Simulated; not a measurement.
# SmNiC2 (Amm2): relaxation of cell and atoms with PBEsol+D3(BJ)

Aim: the relaxation of cell and atoms of SmNiC2 with PBEsol+D3(BJ).

Everything below comes from runs of the program. Logs are shortened: lines on timing, memory, paths and dates and some standing lists are left out, and cuts for length are marked.

### Step 1. The structure

Symmetry: Amm2, No. 38, orthorhombic system. Conventional cell: a = 3.755 Å, b = 4.500 Å, c = 6.050 Å, α = 90.00°, β = 90.00°, γ = 90.00°. Around Sm (site symmetry mm2) lie 8 C at 2.70 to 2.73 Å and 6 Ni at 3.01 Å. Ni (site symmetry mm2) has 4 C at 1.95 to 1.99 Å as nearest neighbours. C (site symmetry m) has 1 C at 1.36 Å as nearest neighbours.

The cell is a database's computed one.

### Step 2. Relaxation of cell and atoms, PBEsol+D3(BJ), collinear spin, ferromagnetic start

File input.yaml:

```yaml
crystal:
  lattice:
    - [3.75467334, 0.0, 0.0]
    - [0.0, 2.2501404, 3.02497691]
    - [0.0, -2.2501404, 3.02497691]
  atoms:
    - { symbol: Sm, position: [0.0, 0.00040107, 0.00040107], spin: 5.0 }
    - { symbol: Ni, position: [0.5, 0.61135756, 0.61135756], spin: 1.0 }
    - { symbol: C, position: [0.5, 0.15013714, 0.45310424] }
    - { symbol: C, position: [0.5, 0.45310424, 0.15013714] }
hamiltonian:
  xc: pbesol
  pseudopotentials: { kind: paw }
  dispersion: d3bj
magnetization:
  spin_polarized: true
kpoints:
  mp_grid: { grid: [7, 7, 7] }
scf:
  occupations: { method: fermi_dirac, width: 0.05 }
output:
  forces: true
  stress: true
  write_density: true
  write_potential: true
  elf: true
  volumetric_format: npy
relax:
  f_tol: 0.01
  max_steps: 40
  cell: { stress_tol: 0.05 }
```

Potentials or basis: built-in PAW.

Run with:

```console
$ dft run input.yaml --threads 2 --pin off --max-ram 5632MiB --backend cpu --events-out ev --progress --plain --runs-dir out
```

The log of the run:

```text
Warning: where an SCF of this run starts from atoms to list the orders of its open shells, Sm (site 0, from 0) starts with 5.22 μB on its 4f shell, in the place of the 5.00 μB that the deck gives it: an open f shell starts with all that it can hold by Hund's first rule. To start from spheres of the given moment, type scf.initial_density.shell_occupations: []
Warning: RAYON_NUM_THREADS=2 ignored (pool sized by the plan → 2); use --threads N
Engine: dft, x86_64-unknown-linux-gnu
Pseudopotentials: kind: paw
Pseudopotential: Sm, paw, valence charge 16, recommended cutoff 420 eV (normal), Sm.paw
Pseudopotential: Ni, paw, valence charge 18, recommended cutoff 420 eV (normal), Ni.paw
Pseudopotential: C, paw, valence charge 4, recommended cutoff 420 eV (normal), C.paw
Functional definition: PBEsol
  exchange = pbesol_x
  correlation = pbesol_c
Crystal: 4 atoms, lattice volume = 51.113 Å³
Basis set: ecut = 420 eV, 989 PW (Γ), exchange–correlation on 54×54×54 points (8 copies of the dense FFT grid, shifted against one another)
Bands: 29, of which v1, the nominal top of the filled ones, is band 21 counted from 1 (20 counted from 0)
Symmetry: 4 space group operations
Space group: Amm2 (ITA 38), of the structure as read, at distance tolerance 3.7e-5 Å
Magnetic group: BNS 38.187 (UNI 285), of the structure as read, at distance tolerance 3.7e-5 Å
k-points: 64 of 343 (time reversal used)
Non-local potential: Sm, projectors of the file, l = 0: 3, l = 1: 2, l = 2: 2, l = 3: 3
Non-local potential: Ni, projectors of the file, l = 0: 3, l = 1: 2, l = 2: 3, l = 3: 1
Non-local potential: C, projectors of the file, l = 0: 2, l = 1: 2, l = 2: 1
PAW form: soft (Blöchl's): semilocal exchange-correlation on the pseudo side does not see the compensation charge
PAW frozen core: Sm, regenerated for the run's functional, and the local potential with it (the file was generated under x = pbe(κ = 0.804, μ = 0.2195149727645171), c = pbe(β = 0.06672455060314922))
PAW frozen core: Ni, regenerated for the run's functional, and the local potential with it (the file was generated under x = pbe(κ = 0.804, μ = 0.2195149727645171), c = pbe(β = 0.06672455060314922))
PAW frozen core: C, regenerated for the run's functional, and the local potential with it (the file was generated under x = pbe(κ = 0.804, μ = 0.2195149727645171), c = pbe(β = 0.06672455060314922))
PAW one-centre angular grid: Sm, 590 points (default); XC on 64 Gauss nodes
PAW one-centre angular grid: Ni, 590 points (default); XC on 64 Gauss nodes
PAW one-centre angular grid: C, 110 points (default); XC on 64 Gauss nodes
Initial density: superposition of atomic densities (chi_scale 0.1, normalization cell, long waves kept (reshape's long-wave potential 0.00 eV rms))
Starting moments: Σ|m| = 6 μB on 2 of 4 sites
Initial wavefunctions: pseudopotential atomic-orbital guess
Functional: x = pbesol(κ = 0.804, μ = 0.12345679012345678), c = pbesol(β = 0.046)
SCF iter   1: F=—  HF=-14447.691606 eV  |F-HF|=—  |Δ(HF+E_count)|=         —  Δρ=1.30e-1 (↑1.30e-1 ↓9.45e-2)  dr2=2.09e1  dr2_m=3.17e-1  M=6.192 μB ∫|m|=6.373 μB  β_m=0.30  ethr=3.10e-3  ⟨swp⟩=5.6  Hψ=13652  notcnv=0
Mixer restart at iter 1: flushing history
preconditioner: auto → Kerker (q_TF=auto, 2.640 Å⁻¹)  [metal: Δε(μ)=0.001 eV  Ē_g=9.914 eV  σ=0.050 eV  W_gap=0.00  n_scr=16 (ndim 8)  ℏωp=29.4 eV  f_vac=0.000  D(μ)=14.50/eV (n_scr^D=322)]
spin=Collinear: Kerker preconditioning applied to the charge; magnetization (m = ρ↑ − ρ↓) channel mixes plain (no charge-response kernel on spin).
SCF iter   2: F=—  HF=-14443.139533 eV  |F-HF|=—  |Δ(HF+E_count)|=    4.55e0  Δρ=4.74e-2 (↑3.20e-2 ↓4.74e-2)  dr2=1.45e0  dr2_m=2.23e-1  M=5.989 μB ∫|m|=6.175 μB  β_m=0.29  ethr=3.10e-3  ⟨swp⟩=4.0  Hψ=10666  notcnv=0  defer=81
SCF iter   3: F=—  HF=-14443.799915 eV  |F-HF|=—  |Δ(HF+E_count)|=   6.60e-1  Δρ=3.09e-2 (↑2.75e-2 ↓3.09e-2)  dr2=7.50e-1  dr2_m=2.10e-1  M=5.944 μB ∫|m|=6.127 μB  β_m=0.59  ethr=3.10e-3  ⟨swp⟩=2.1  Hψ=6722  notcnv=0  defer=79
SCF iter   4: F=—  HF=-14445.113655 eV  |F-HF|=—  |Δ(HF+E_count)|=    1.31e0  Δρ=4.27e-2 (↑1.22e-2 ↓4.27e-2)  dr2=1.10e0  dr2_m=1.42e-1  M=5.825 μB ∫|m|=5.954 μB  β_m=0.64  ethr=1.79e-3  ⟨swp⟩=3.0  Hψ=7332  notcnv=0  defer=79
SCF iter   5: F=—  HF=-14445.341882 eV  |F-HF|=—  |Δ(HF+E_count)|=   2.28e-1  Δρ=1.41e-2 (↑1.41e-2 ↓3.71e-3)  dr2=8.52e-2  dr2_m=2.42e-2  M=5.775 μB ∫|m|=5.850 μB  β_m=0.65  ethr=1.79e-3  ⟨swp⟩=3.2  Hψ=8423  notcnv=0  defer=73
SCF iter   6: F=—  HF=-14445.317556 eV  |F-HF|=—  |Δ(HF+E_count)|=         —  Δρ=1.11e-2 (↑1.11e-2 ↓4.95e-3)  dr2=6.81e-2  dr2_m=5.12e-3  M=5.770 μB ∫|m|=5.852 μB  β_m=0.65  ethr=2.03e-4  ⟨swp⟩=3.6  Hψ=7955  notcnv=0  defer=73
Mixer restart at iter 6: flushing history
SCF iter   7: F=—  HF=-14445.354641 eV  |F-HF|=—  |Δ(HF+E_count)|=   3.71e-2  Δρ=6.80e-3 (↑4.35e-3 ↓6.80e-3)  dr2=3.99e-2  dr2_m=9.39e-4  M=5.772 μB ∫|m|=5.852 μB  β_m=0.55  ethr=1.62e-4  ⟨swp⟩=2.7  Hψ=7377  notcnv=0  defer=73
[... 140 lines left out ...]
SCF iter   7: F=—  HF=-14445.386776 eV  |F-HF|=—  |Δ(HF+E_count)|=  3.64e-12  Δρ=6.22e-8 (↑6.22e-8 ↓5.50e-8)  dr2=3.60e-12  dr2_m=4.65e-14  M=5.727 μB ∫|m|=5.815 μB  β_m=0.89  ethr=1.00e-12  ⟨swp⟩=1.0  Hψ=3712  notcnv=0
SCF iter   8: F=—  HF=-14445.386776 eV  |F-HF|=—  |Δ(HF+E_count)|=  3.64e-12  Δρ=5.91e-8 (↑5.91e-8 ↓5.63e-8)  dr2=4.29e-12  dr2_m=2.47e-14  M=5.727 μB ∫|m|=5.815 μB  β_m=0.94  ethr=1.00e-12  ⟨swp⟩=1.0  Hψ=3712  notcnv=0
SCF iter   9: F=—  HF=-14445.386776 eV  |F-HF|=—  |Δ(HF+E_count)|=  5.46e-12  Δρ=2.21e-7 (↑2.21e-7 ↓1.01e-7)  dr2=4.10e-11  dr2_m=3.42e-12  M=5.727 μB ∫|m|=5.815 μB  β_m=0.97  ethr=1.00e-12  ⟨swp⟩=1.0  Hψ=3712  notcnv=0
SCF iter  10: F=-14445.386776 eV  HF=-14445.386776 eV  |F-HF|=3.64e-12  |Δ(HF+E_count)|=  1.82e-12  Δρ=4.15e-8 (↑4.15e-8 ↓1.71e-8)  dr2=1.41e-12  dr2_m=1.30e-13  M=5.727 μB ∫|m|=5.815 μB  ethr=1.00e-12  ⟨swp⟩=4.0  Hψ=14090  notcnv=0
SCF 9 converged in 10 iterations: F = -14445.386776 eV  dr2 = 1.41e-12
relax step   9: F+E_penalty+E_count = -14445.38677560 eV  Δ(F+E_penalty+E_count) = +3.636e-5 eV  max|allowed force component| = 5.121e-4 eV/Å  Δτ_max = 0.0000 Å  P = -0.001 GPa  Ω = 48.838 Å³  stress off target by 1.92e-3 GPa  SCF on the basis re-selected at this cell (its energy is not comparable with the rows above)  (10 SCF iters)
basis re-selected at this cell: Δ(F+E_penalty+E_count) = +3.636e-5 eV, ΔP = -0.001 GPa vs the last step (what re-selecting the basis moved, of the pressure what is left beyond the Pulay correction that the steps carried, after the strain that the cell walked since its last selection, with what the two solves' SCF thresholds leave and, on support functions, any second-order correction that the steps lacked; it is no measure of the basis error at this ecutwfc). This SCF's stress stands 1.92e-3 GPa from its target on what of the cell is left free (relax.cell.stress_tol is 5.00e-2 GPa) and its largest allowed force component is 5.12e-4 eV/Å (relax.f_tol is 1.00e-2 eV/Å): within both
SCF converged after 10 iterations
Magnetization: 5.7266 μB (23.8633 up, 18.1367 down)
Absolute magnetization: 5.8296 μB (∫|ρ↑−ρ↓|, with the PAW one-centre terms)
Spin contamination: 0.0603 ħ² per cell (⟨S²⟩ above its minimum at these occupations)
Per-site moments (μB) at R_I (Å): [(5.3678619188789805, 1.0960933151290144), (-0.004426753825377041, 0.7970703349511064), (-0.005359320264838519, 0.5601577186336436), (-0.005359320264838325, 0.5601577186336436)]
Free energy (F): -14445.386776 eV
Harris-Foulkes:  -14445.386776 eV  (|F-HF|=3.64e-12)
Internal energy: -14445.315684 eV  (E = F + TS)
E sigma→0 (E₀):  -14445.351230 eV
Entropy (-TS):   -0.071091 eV (-17.773 meV/atom)
Fermi energy:    15.189027 eV
--- Per-component energies (eV) ---
  E_band       = -244.731809
  E_kinetic    = 805.300990
  E_local      = -5725.813829  (includes V_loc(G=0)·N_el)
  E_nonlocal   = 1080.434318
  E_hartree    = 2382.456423
  E_xc         = -360.292831
  E_vxc        = -427.092360  (∫ρ·V_xc dr)
  E_paw        = -7904.802702  (= ΣΔE_a)
  E_vpaw       = -742.474246  (= ΣTr[D̂ρ^β])
  E_aug_tail   = 0.000517  (compensation charges beyond the density's cutoff)
  E_ewald      = -4722.112284
  E_disp       = -1.237533  (pairwise vdW)
  E_core_change = 0.751248  (= ΣΔE_core)
  E_smearing   = -0.071091  (= −TS)
  E_closure    = -0.000000  (closes the sum)
  Σ components = -14445.386776   (vs F -14445.386776, Δ=0.00e0)
--- Forces (eV/Å), atoms counted from 1 ---
  atom   1  Sm    -0.00000000     0.00000000     0.00020366
  atom   2  Ni     0.00000000     0.00000000    -0.00018699
  atom   3  C     -0.00000000     0.00051211    -0.00000836
  atom   4  C      0.00000000    -0.00051211    -0.00000836
  max |Σ_I F_I| component: 4.97e-8 eV/Å
--- Stress (GPa, compression-positive) ---
       -0.001819      -0.000000       0.000000
       -0.000000      -0.001917      -0.000000
        0.000000      -0.000000      -0.000607
  P = ⅓ Tr σ = -0.0014 GPa (-0.014 kbar)
--- Band table (eV; the first three rows and the last of 128) ---
  k-point 0 ↑: bands = ["-88.3986", "-49.0917", "-49.0595", "-48.6891", "-24.4163", "-3.9328", "-3.9153", "-3.8760", "-0.4163", "7.0469", "8.6931", "10.1353", "11.3378", "11.7053", "12.5571", "12.8692", "13.2275", "14.2083", "14.6339", "14.8144", "14.8533", "15.1150", "15.1380", "15.1845", "15.3702", "15.9300", "16.4992", "17.7703", "19.3496"]
  k-point 1 ↑: bands = ["-88.3986", "-49.0918", "-49.0595", "-48.6891", "-24.4103", "-4.0612", "-3.9180", "-3.8857", "-0.2486", "6.8554", "8.7782", "10.3773", "11.1067", "11.8387", "12.6107", "12.8682", "12.8957", "13.9735", "14.6589", "14.8197", "14.9166", "15.0800", "15.1795", "15.2050", "15.3429", "15.8673", "16.9102", "17.7215", "19.4070"]
  k-point 2 ↑: bands = ["-88.3986", "-49.0920", "-49.0597", "-48.6891", "-24.3968", "-4.3772", "-3.8842", "-3.8800", "0.1021", "6.4650", "9.0647", "10.6608", "10.6993", "12.1264", "12.1604", "12.6481", "13.0178", "13.7876", "14.7090", "14.8544", "14.9495", "15.0049", "15.1588", "15.2653", "15.2893", "15.7798", "17.4967", "17.6547", "19.5969"]
  k-point 63 ↓: bands = ["-88.4033", "-49.1030", "-49.0628", "-48.6900", "-21.8482", "-2.7274", "-2.5657", "-2.3173", "0.2584", "6.8996", "8.5116", "10.2024", "10.8359", "11.8436", "12.4122", "12.9956", "13.3102", "13.8200", "15.7332", "17.4868", "18.2517", "18.3785", "18.6214", "18.7064", "18.7724", "18.9892", "19.2915", "20.3791", "22.4273"]
--- Relaxed structure (7 steps of the walk, 7 accepted, 2 SCFs on fresh bases) ---
  F+E_penalty+E_count = -14445.38677560 eV   max|allowed force component| = 5.121e-4 eV/Å   (the final SCF, on the basis selected at the relaxed cell)
  cell:  # Å, volume = 48.8378 Å³
    - [3.662626891968901, 0.0, 0.0]
    - [0.0, 2.2450116699548284, 2.9697176116390267]
    - [0.0, -2.2450116699548284, 2.9697176116390267]
  atoms:
    - { symbol: Sm, position: [-1.538826233325988e-34, -0.0011084024458606061, -0.0011084024458606061] }
    - { symbol: Ni, position: [0.49999999999999994, 0.6116489508668816, 0.6116489508668816] }
    - { symbol: C, position: [0.49999999999999994, 0.15101023781845158, 0.45344922376052754] }
    - { symbol: C, position: [0.49999999999999994, 0.45344922376052754, 0.15101023781845158] }
```

It took 2.1 min on 2 threads of Intel Xeon Platinum 8259CL at 2.50GHz (Skylake/Cascade Lake), shared host; peak memory 0.61 GiB.

What came out:

| Item | Value |
| --- | --- |
| Free energy | -14445.3868 eV |
| Relaxed volume | 12.21 Å³/atom |
| Relaxed cell | a = 3.663 Å, b = 3.723 Å, c = 3.723 Å, α = 74.18°, β = 90.00°, γ = 90.00° |
| Space group after relaxing (to 0.05 Å) | Amm2 (No. 38) |
| Energy gained by relaxing | 11.6 meV/atom |
| Ionic steps | 9 |
| Pressure after relaxing | 0.0 GPa |
| Band gap on the k mesh | none (metal or under the smearing width) |
| Net moment | 5.73 μB per cell |
| Absolute moment | 5.83 μB per cell |
| Site moments | Sm +5.37; Ni -0.00; C -0.01 μB |

Step by step:
```tsv
step	energy change (eV)	largest force (eV/Å)	volume (Å³)
1	0.0000	0.3256	51.11
2	-0.0302	0.3309	47.99
3	-0.0479	0.1252	49.05
4	-0.0492	0.0629	48.92
5	-0.0494	0.0540	48.88
6	-0.0495	0.0006	48.87
7	-0.0466	0.0016	48.87
8	-0.0466	0.0005	48.84
9	-0.0466	0.0005	48.84
```

Final structure:
```
Sm Ni C
1.0
     3.66263    0.00000    0.00000
     0.00000    2.24501    2.96972
     0.00000   -2.24501    2.96972
Sm Ni C
1 1 2
Direct
  0.00000 0.99889 0.99889
  0.50000 0.61165 0.61165
  0.50000 0.15101 0.45345
  0.50000 0.45345 0.15101
```

Caveat: the magnetic or orbital state may not be the lowest; the plane-wave basis is chosen anew once the cell has moved, so the energies of steps on either side of that aren't comparable; spin-orbit coupling is left out, which moves the levels of the heavy elements; without U or exact exchange the f levels are misplaced, which can close gaps and shift moments and volumes; pairwise dispersion overbinds metals, which lowers pressure and volume; the PAW data sets come from PBE, with cores solved anew for the run's functional, which leaves a small shift of forces and pressure.
